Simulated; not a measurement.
Crystal: B2W.

```
W B
1.0
     3.02000    0.00000    0.00000
    -1.51000    2.61540    0.00000
     0.00000    0.00000    3.05000
W B
1 2
Direct
  0.00000 0.00000 0.00000
  0.66667 0.33333 0.50000
  0.33333 0.66667 0.50000
```

Base run:

- Program: an electronic-structure code
- Functional: BLYP
- Potentials or basis: built-in PAW
- Cutoff: 420 eV (not typed: the program's choice for these potentials)
- k mesh: 10 × 10 × 9
- Occupations: fermi-dirac, width 0.05 eV
- Spin: no spin polarisation

Its results: band gap on the k mesh none (metal or under the smearing width); pressure 48.9 GPa.

Q: The run is repeated on the same cell with these changes: functional from BLYP to revPBE. What comes out?

A: Band gap on the k mesh none (metal or under the smearing width); pressure 41.4 GPa.

Caveats: the pressure on the cell as given is tens of GPa; spin-orbit coupling is left out, which moves the levels of the heavy elements; the PAW data sets come from PBE, with cores solved anew for the run's functional, which leaves a small shift of forces and pressure.

Wall time of the runs with 3 atoms in the input: BLYP band structure, 2.3 s; revPBE band structure, 3 s. They ran on one thread of Intel Xeon at 2.3 GHz. Each time covers all that its run computed. The hosts were shared, so the times are rough. The program was a development build.
